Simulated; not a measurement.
# NbN: what changed settings do, part 2 of 2

Aim: change settings of a sound input for NbN at random, sound and unsound, see how each run ends, and step back from each failure until it runs.

DFT PBE, scalar-relativistic, plane waves, PAW for the reference; the trials change it, as their inputs show. Earlier steps stand in the parts before.

These settings were drawn at random to show what each does; none of the numbers is a converged property of the crystal.

The input of step 2, to which the differences refer:

```yaml
crystal:
  lattice:
    - [2.9720477118, 0.0, 0.0]
    - [-1.4860238559, 2.5738688197, 0.0]
    - [0.0, 0.0, 2.89967487]
  atoms:
    - { symbol: Nb, position: [0.66666667, 0.33333333, 0.5] }
    - { symbol: "N", position: [0.33333333, 0.66666667, 0.0] }
basis:
  ecutwfc: 420
kpoints:
  mp_grid: { grid: [6, 6, 6] }
hamiltonian:
  xc: pbe
scf:
  occupations: { method: gaussian, width: 0.1 }
output:
  forces: true
  stress: true
  eigenvalues: true
```

## 6. Trial 4

Edit input.yaml of step 2 so:

```diff
@@ -6,4 +6,5 @@
   atoms:
-    - { symbol: Nb, position: [0.66666667, 0.33333333, 0.5] }
-    - { symbol: "N", position: [0.33333333, 0.66666667, 0.0] }
+    - { symbol: Nb, position: [0.6666666667, 0.3333333333, 0.5] }
+    - { symbol: "N", position: [0.3333333333, 0.6666666667, 0.0] }
+total_charge: -1
 basis:
@@ -14,2 +15,3 @@
   xc: pbe
+  hubbard: { sites: [{ species: Nb, l: d, u_eff: 2.5 }] }
 scf:
```

Command:

```
$ dft run input.yaml --threads 1 --pin off --max-ram 1331MiB --backend cpu --events-out ev --progress --plain --runs-dir out
```

Log (excerpt; [...] marks lines left out):

```text
Warning: RAYON_NUM_THREADS=1 ignored (pool sized by the plan → 1); use --threads N
Nb: projections on atomic orbitals take those of the free atom [Ar 3d10] 4s2 4p6 4d4 5s1, of charge +0.00 (hamiltonian.pseudopotentials.projection_atoms); the dataset's partial waves leave at most 4.9e-6 of an orbital's norm unspanned inside its sphere
N: projections on atomic orbitals take those of the free atom [He] 2s2 2p3, of charge +0.00 (hamiltonian.pseudopotentials.projection_atoms); the dataset's partial waves leave at most 9.3e-9 of an orbital's norm unspanned inside its sphere
[...]
Pseudopotentials: kind: paw
Pseudopotential: Nb, paw, valence charge 13, recommended cutoff 420 eV (normal), Nb.paw
Pseudopotential: N, paw, valence charge 5, recommended cutoff 420 eV (normal), N.paw
Functional definition: PBE
[...]
Crystal: 2 atoms, lattice volume = 22.182 Å³
[...]
SCF iter   8: F=-4915.614407 eV  HF=-4915.614407 eV  |F-HF|=3.46e-8  |Δ(HF+E_count)|=   2.87e-7  Δρ=1.50e-5  dr2=4.76e-8  ethr=5.26e-10  ⟨swp⟩=7.4  Hψ=1938  notcnv=0
[...]
SCF converged after 8 iterations
Free energy (F): -4915.614407 eV
[...]
E sigma→0 (E₀):  -4915.607616 eV
Entropy (-TS):   -0.013582 eV (-6.791 meV/atom)
Fermi energy:    20.516810 eV
[...]
--- Forces (eV/Å), atoms counted from 1 ---
  atom   1  Nb     0.00000000    -0.00000000     0.00000000
  atom   2  N      0.00000000    -0.00000000     0.00000000
[...]
--- Stress (GPa, compression-positive) ---
      -28.711834      -0.000000      -0.000000
       -0.000000     -28.711834      -0.000000
       -0.000000      -0.000000     -23.123414
  P = ⅓ Tr σ = -26.8490 GPa (-268.490 kbar)
--- Band table (eV; the first three rows and the last of 28) ---
  k-point 0: bands = ["-36.1962", "-12.1554", "-11.7185", "-11.7185", "1.7756", "14.3128", "14.3128", "14.6684", "16.1278", "21.4043", "21.9621", "21.9621", "22.4311", "22.4311"]
[...]
Occupation matrices written to <dir>
```

Wall time 6.6 s (1 thread of an x86-64 CPU, shared host); peak memory 0.29 GiB.

The run converges in 8 SCF iterations on 28 irreducible k-points: pressure -26.85 GPa (with the neutralising background of the charged cell), no gap on the mesh. It warns that the count of filled bands differs between k-points. Under a U the state reached may not be the lowest.

## 7. Trial 5

Input file input.yaml:

```yaml
crystal:
  lattice:
    - [2.972047711813, 0.0, 0.0]
    - [-1.486023855906, 2.573868819689, 0.0]
    - [1.486023855906, 2.573868819689, 0.0]
  atoms:
    - { symbol: Nb, position: [0.6666666667, 0.3333333333, 0.5] }
    - { symbol: "N", position: [0.3333333333, 0.6666666667, 0.0] }
basis: {}
kpoints:
  mp_grid: { kspacing: 0.83 }
hamiltonian:
  xc: pbe
  pseudopotentials: { kind: nc }
scf:
  occupations: { method: cold, width: "0.01 Ry" }
  eigensolver: { real_solve: false }
  max_iter: 96
output:
  forces: true
  stress: true
  eigenvalues: true
```

Command:

```
$ dft run input.yaml --threads 1 --pin off --max-ram 1331MiB --backend cpu --events-out ev --progress --plain --runs-dir out
```

Log:

```text
Error: invalid value for `crystal.lattice`: the lattice is degenerate (Ω = 0 Å³): its volume is under 1e-10 Å³
```

It took 0.12 s on 1 thread, shared host; peak memory 0.04 GiB.

The program refuses the input.

## 8. Trial 5, with the structure set back

Edit input.yaml of step 7 so:

```diff
@@ -2,5 +2,5 @@
   lattice:
-    - [2.972047711813, 0.0, 0.0]
-    - [-1.486023855906, 2.573868819689, 0.0]
-    - [1.486023855906, 2.573868819689, 0.0]
+    - [2.9720477118, 0.0, 0.0]
+    - [-1.4860238559, 2.5738688197, 0.0]
+    - [0.0, 0.0, 2.89967487]
   atoms:
```

Command:

```
$ dft run input.yaml --threads 1 --pin off --max-ram 1331MiB --backend cpu --events-out ev --progress --plain --runs-dir out
```

Log (excerpt; [...] marks lines left out):

```text
Warning: RAYON_NUM_THREADS=1 ignored (pool sized by the plan → 1); use --threads N
[...]
Pseudopotentials: kind: nc
Pseudopotential: Nb, nc, valence charge 13, recommended cutoff 1115.666836 eV (normal), Nb.nc.paw
Pseudopotential: N, nc, valence charge 5, recommended cutoff 1240 eV (normal), N.nc.paw
Functional definition: PBE
[...]
Crystal: 2 atoms, lattice volume = 22.182 Å³
Basis set: ecut = 1240 eV, 2183 PW (Γ), exchange–correlation on 72×72×72 points (8 copies of the dense FFT grid, shifted against one another)
Bands: 13, of which v1, the nominal top of the filled ones, is band 9 counted from 1 (8 counted from 0)
Symmetry: 12 space group operations
Space group: P-6m2 (ITA 187), of the structure as read, at distance tolerance 2.8e-5 Å
k-points: 6 of 27 (time reversal used)
[...]
Free energy (F): -2102.709945 eV
[...]
E sigma→0 (E₀):  -2102.707647 eV
Entropy (-TS):   -0.006895 eV (-3.447 meV/atom)
Fermi energy:    18.866950 eV
Step filling:    the computed levels leave a gap of 0.0424 eV = 0.3 smearing widths at the electron count; against every level under it full and every level over it empty, smearing changes F+E_penalty+E_count by -3.693 meV and its σ→0 estimate by -1.395 meV
[...]
--- Forces (eV/Å), atoms counted from 1 ---
  atom   1  Nb     0.00000000    -0.00000000     0.00000000
  atom   2  N      0.00000000    -0.00000000     0.00000000
[...]
--- Stress (GPa, compression-positive) ---
        1.225357       0.000000      -0.000000
       -0.000000       1.225357      -0.000000
       -0.000000      -0.000000      -3.320054
  P = ⅓ Tr σ = -0.2898 GPa (-2.898 kbar)
--- Band table (eV; the first three rows and the last of 6) ---
  k-point 0: bands = ["-36.7787", "-12.6065", "-12.2834", "-12.2834", "2.2597", "14.6581", "14.6581", "14.9936", "16.4434", "21.8209", "21.8209", "22.0337", "22.0638"]
[...]
```

Wall time 3 s (1 thread of an x86-64 CPU, shared host); peak memory 0.25 GiB.

The run converges in 7 SCF iterations on 6 irreducible k-points: pressure -0.29 GPa, no gap on the mesh.

## 9. Trial 6

Input file input.yaml:

```yaml
crystal:
  lattice:
    - [2.9720477118, 0.0, 0.0]
    - [-1.4860238559, 2.5738688197, 0.0]
    - [0.0, 0.0, 2.89967487]
  atoms:
    - { symbol: Nb, position: [0.6666666667, 0.3333333333, 0.5] }
    - { symbol: "N", position: [0.3333333333, 0.6666666667, 0.0] }
basis:
  ecutwfc: 420
kpoints:
  mp_grid: { grid: [6, 6, 6] }
hamiltonian:
  xc: pbe
scf:
  occupations: { method: fermi_dirac, width: 2.3 }
  mixing: { beta: 0.091, ndim: 20, preconditioner: ldos }
  max_iter: 59
output:
  forces: true
  stress: true
  eigenvalues: true
```

Command:

```
$ dft run input.yaml --threads 1 --pin off --max-ram 1331MiB --backend cpu --events-out ev --progress --plain --runs-dir out
```

Log (excerpt; [...] marks lines left out):

```text
[...]
SCF converged after 7 iterations
Free energy (F): -4946.324050 eV
[...]
E sigma→0 (E₀):  -4938.184236 eV
Entropy (-TS):   -16.279628 eV (-8139.814 meV/atom)
Fermi energy:    18.606009 eV
[...]
--- Forces (eV/Å), atoms counted from 1 ---
  atom   1  Nb     0.00000000    -0.00000000     0.00000000
  atom   2  N      0.00000000    -0.00000000     0.00000000
[...]
--- Stress (GPa, compression-positive) ---
       61.043371       0.000000      -0.000000
        0.000000      61.043371      -0.000000
       -0.000000      -0.000000      64.868379
  P = ⅓ Tr σ = 62.3184 GPa (623.184 kbar)
--- Band table (eV; the first three rows and the last of 28) ---
  k-point 0: bands = ["-35.9238", "-11.7334", "-11.5869", "-11.5869", "1.9111", "14.4729", "14.4729", "15.2523", "16.0765", "21.8121", "22.0976", "22.0976", "22.3386", "22.3386", "31.9073", "34.6253", "34.6253", "37.1028", "40.3768", "40.3768", "42.7921", "46.5642", "50.6321", "50.6321"]
[...]
```

It took 5 s on 1 thread of an x86-64 CPU, shared host; peak memory 0.29 GiB.

The run converges in 7 SCF iterations on 28 irreducible k-points: energy 188 meV per atom above the reference, pressure 62.32 GPa, no gap on the mesh.

## 10. Trial 7

Input file input.yaml:

```yaml
crystal:
  lattice:
    - [2.9720477118, 0.0, 0.0]
    - [-1.4860238559, 2.5738688197, 0.0]
    - [0.0, 0.0, 2.89967487]
  atoms:
    - { symbol: Nb, position: [0.6666666667, 0.3333333333, 0.5] }
    - { symbol: "N", position: [0.3333333333, 0.6666666667, 0.0] }
basis:
  ecutwfc: 420
kpoints:
  mp_grid: { grid: [6, 6, 6] }
hamiltonian:
  xc: pbe
scf:
  occupations: { method: fixed }
  max_iter: 61
output:
  forces: true
  stress: true
  eigenvalues: true
```

Command:

```
$ dft run input.yaml --threads 1 --pin off --max-ram 1331MiB --backend cpu --events-out ev --progress --plain --runs-dir out
```

Log (excerpt; [...] marks lines left out):

```text
Warning: RAYON_NUM_THREADS=1 ignored (pool sized by the plan → 1); use --threads N
[...]
Pseudopotentials: kind: paw
Pseudopotential: Nb, paw, valence charge 13, recommended cutoff 420 eV (normal), Nb.paw
Pseudopotential: N, paw, valence charge 5, recommended cutoff 420 eV (normal), N.paw
Functional definition: PBE
[...]
Crystal: 2 atoms, lattice volume = 22.182 Å³
Basis set: ecut = 420 eV, 405 PW (Γ), exchange–correlation on 40×40×40 points (8 copies of the dense FFT grid, shifted against one another)
Bands: 13, of which v1, the nominal top of the filled ones, is band 9 counted from 1 (8 counted from 0)
Symmetry: 12 space group operations
Space group: P-6m2 (ITA 187), of the structure as read, at distance tolerance 2.8e-5 Å
k-points: 28 of 216 (time reversal used)
[...]
SCF iter   1: F=—  HF=-4938.554091 eV  |F-HF|=—  |Δ(HF+E_count)|=         —  Δρ=7.79e-3  dr2=4.05e-3  ethr=1.77e-3  ⟨swp⟩=4.0  Hψ=1759  notcnv=0  defer=44
[...]
SCF iter   6: F=-4938.555462 eV  HF=-4938.555462 eV  |F-HF|=3.76e-9  |Δ(HF+E_count)|=   8.04e-8  Δρ=1.78e-5  dr2=2.87e-8  ethr=5.56e-10  ⟨swp⟩=6.3  Hψ=1813  notcnv=0
WARN: a fill by count may have filled part of one level: at k-index 2 the highest filled band, 18.609080 eV, and the lowest empty band, 18.609080 eV, stand 0.000e0 eV apart, within the solve's uncertainty, 3.162e-4 eV. If they are one level, whatever splits it, however little, can move [...]
SCF converged after 6 iterations
Free energy (F): -4938.555462 eV
[...]
E sigma→0 (E₀):  -4938.555462 eV
Fermi energy:    18.678488 eV
[...]
--- Forces (eV/Å), atoms counted from 1 ---
  atom   1  Nb     0.00000000    -0.00000000     0.00000000
  atom   2  N      0.00000000     0.00000000     0.00000000
[...]
--- Stress (GPa, compression-positive) ---
       -3.330327       0.000000      -0.000000
       -0.000000      -3.330327      -0.000000
       -0.000000      -0.000000      -5.058910
  P = ⅓ Tr σ = -3.9065 GPa (-39.065 kbar)
--- Band table (eV; the first three rows and the last of 28) ---
  k-point 0: bands = ["-36.9799", "-12.7288", "-12.5115", "-12.5115", "2.0668", "14.4560", "14.4560", "14.8576", "16.2412", "21.6653", "21.6653", "21.8501", "21.8501"]
[...]
```

Wall time 3.9 s (1 thread of an x86-64 CPU, shared host); peak memory 0.28 GiB.

The run converges in 6 SCF iterations on 28 irreducible k-points: energy 2.38 meV per atom above the reference, pressure -3.91 GPa, no gap on the mesh. It warns that bands overlap at the filling.

## 11. The trials side by side

What follows sums up all 2 parts.

| trial | keys drawn | first outcome | set back | last run, energy against the reference (per atom) | its CPU time |
| --- | --- | --- | --- | --- | --- |
| 1 | the Hubbard term, the wavefunction cutoff | converged | none | n/a | 4.5 s |
| 2 | the Hubbard term, the wavefunction cutoff, the k-points, the occupations, the functional | converged | none | n/a | 2.9 s |
| 3 | the wavefunction cutoff, the occupations, the grid and accuracy keys | converged | none | 0.86 meV | 2.1 s |
| 4 | the Hubbard term, the charge | converged | none | n/a | 4.3 s |
| 5 | the structure, the k-points, the occupations, the potentials, the solver | refused | the structure | n/a | 1.8 s |
| 6 | the mixing, the occupations | converged | none | 188 meV | 2.9 s |
| 7 | the occupations | converged | none | 2.38 meV | 2.4 s |

Of the 7 drawn inputs in this table 6 converged at once. Energies (at zero smearing) are compared only where functional, U, dispersion, potentials, charge, fields and number of atoms are the reference's. The inputs are trials, many of them unsound on purpose. Their numbers show the effect of the settings and aren't properties of the material.
